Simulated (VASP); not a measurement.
# SrMg2: relaxation of cell and atoms with PBE

The system is SrMg2.

```xyz
6
Lattice="3.7163 0.0000 0.0000 -1.8582 3.2184 0.0000 0.0000 0.0000 16.8646" Properties=species:S:1:pos:R:3 pbc="T T T"
Sr    1.8582    1.0728   12.6485
Sr    0.0000    2.1456    4.2162
Mg    0.0000    2.1456    9.6742
Mg    0.0000    2.1456   15.6227
Mg    1.8582    1.0728    1.2419
Mg    1.8582    1.0728    7.1904
```

The cell comes from a database or a generator and needn't be the stable form of this composition.

```
Program                : VASP 6.6.1
Task                   : relaxation of cell and atoms
Functional             : PBE
Potentials or basis    : VASP PAW PBE potentials, release 64 (Sr_sv, Mg_pv)
Cutoff                 : 600 eV
k mesh                 : 8 × 8 × 2
Occupations            : fermi-dirac, width 0.05 eV
Spin                   : no spin polarisation
Further INCAR settings : ALGO = Normal; EDIFF = 1e-06; IBRION = 2; EDIFFG = -0.02; NSW = 40; ISIF = 3
```

| Item | Value |
| --- | --- |
| Relaxed volume | 32.88 Å³/atom |
| Relaxed cell | a = 3.698 Å, b = 3.698 Å, c = 16.654 Å, α = 90.00°, β = 90.00°, γ = 120.00° |
| Space group after relaxing (to 0.05 Å) | P6_3/mmc (No. 194) |
| Energy gained by relaxing | 1.5 meV/atom |
| Ionic steps | 6 |
| Pressure after relaxing | 0.0 GPa |
| Largest force after relaxing | 0.007 eV/Å |
| Band gap on the k mesh | none (metal or under the smearing width) |

Forces in eV/Å, atoms in the order of the input:
```
Sr   0.000  0.000  0.000
Sr   0.000  0.000  0.000
Mg   0.000  0.000 -0.007
Mg   0.000  0.000  0.007
Mg   0.000  0.000 -0.007
Mg   0.000  0.000  0.007
```

The path:
```csv
step,energy change (eV),largest force (eV/Å),pressure (GPa),volume (Å³)
1,0.0000,0.0564,-0.44,201.71
2,-0.0066,0.0471,-0.18,199.03
3,-0.0082,0.0403,0.00,197.20
4,-0.0083,0.0404,0.03,196.93
5,-0.0086,0.0322,0.03,197.01
6,-0.0092,0.0073,0.01,197.26
```

Final structure:
```cif
data_structure
_symmetry_space_group_name_H-M 'P 1'
_symmetry_Int_Tables_number 1
_cell_length_a 3.6983
_cell_length_b 3.6983
_cell_length_c 16.6538
_cell_angle_alpha 90.000
_cell_angle_beta 90.000
_cell_angle_gamma 120.000
_cell_volume 197.26
loop_
_atom_site_label
_atom_site_type_symbol
_atom_site_fract_x
_atom_site_fract_y
_atom_site_fract_z
_atom_site_occupancy
Sr1 Sr 0.66667 0.33333 0.75000 1
Sr2 Sr 0.33333 0.66667 0.25000 1
Mg1 Mg 0.33333 0.66667 0.57278 1
Mg2 Mg 0.33333 0.66667 0.92722 1
Mg3 Mg 0.66667 0.33333 0.07278 1
Mg4 Mg 0.66667 0.33333 0.42722 1
```

Levels at points of the mesh, in eV from the Fermi level:
| k point | band 23 | band 24 | band 25 | band 26 | band 27 | band 28 | band 29 | band 30 |
| --- | --- | --- | --- | --- | --- | --- | --- | --- |
| (0.00, 0.00, 0.00) | -4.17 | -2.94 | -2.70 | -0.81 | -0.17 | 0.99 | 3.00 | 3.00 |
| (0.50, 0.00, 0.00) | -1.80 | -1.66 | -1.03 | -0.61 | -0.39 | -0.21 | 0.03 | 0.72 |
| (0.00, 0.00, 0.50) | -3.74 | -3.74 | -1.71 | -1.71 | 0.56 | 0.56 | 3.00 | 3.00 |
| (0.50, 0.00, 0.50) | -1.68 | -1.68 | -0.93 | -0.93 | -0.25 | -0.25 | 0.42 | 0.42 |

Wall time 14 min on 1 thread of Intel(R) Xeon(R) Platinum 8488C (Sapphire Rapids), with other jobs on the host, peak memory 0.43 GiB.
